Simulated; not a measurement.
Runs of the program on Rb2ThF6. The structure is hexagonal, space group P-62m (No. 189). Conventional cell: a = 6.850 Å, b = 6.850 Å, c = 3.830 Å, α = 90.00°, β = 90.00°, γ = 120.00°. Th (site symmetry -62m) has 9 F at 2.44 to 2.47 Å as nearest neighbours. Rb (site symmetry -6) has 9 F at 2.75 to 2.91 Å as nearest neighbours. Around F (site symmetry m2m) lie 1 Th at 2.47 Å. F (site symmetry m2m) is surrounded by 2 Th at 2.44 Å and 2 F at 2.61 Å and 2 Rb at 2.75 Å.

```csv
task,level,potentials or basis,cell,cutoff (eV),smearing,gap on the mesh (eV),pressure (GPa),largest force (eV/Å)
electric field gradients,r2SCAN,built-in PAW earlier set,volume scaled by 1.08,1050,tetrahedron,(b),-8.2,1.60
single point,PBE,built-in PAW,as given,420,fermi-dirac 0.05 eV,5.62,-1.4,1.20
single point,PBE,built-in PAW,"atoms moved at random, drawn with an rms of 0.05 Å",420,fermi-dirac 0.05 eV,5.58,-1.4,1.34
single point,LDA,built-in PAW,volume scaled by 1.08,420,fermi-dirac 0.01 eV,5.08,(a),1.73
```

Alike in all rows: no spin polarisation; k mesh 5 × 5 × 7.

Q: Estimate the missing entries.

A: (a) -11.8; (b) 5.84.

Caveats: odd divisions of the mesh miss points on the zone boundary, where band edges often lie, so the gap on the mesh can be too wide; spin-orbit coupling is left out, which moves the levels of the heavy elements; the PAW data sets come from PBE, with cores solved anew for the run's functional, which leaves a small shift of forces and pressure (some runs); the magnetic or orbital state may not be the lowest (some runs); with tetrahedron occupations forces and stress needn't match the slope of the energy (some runs); forces of over 1 eV/Å show positions far from the minimum, so gaps and moduli don't describe the material at rest (some runs).

A k mesh can miss the band edges, and the runs leave out spin-orbit coupling on Rb, Th.

Run times: 4 timed runs behind this (inputs of 9 atoms) needed 2.5 to 34 s of wall time each, on 4 threads of AMD EPYC 7B13 (Zen 3). Among them: LDA single point, 3.1 s; PBE single point (2 runs), 2.5 to 12 s each. Launch command: `dft run input.yaml --threads 4 --pin off --max-ram 10240MiB --backend cpu --events-out ev --progress --plain --runs-dir out`. Each time covers all that its run computed. The hosts were shared, and the program was a development build.
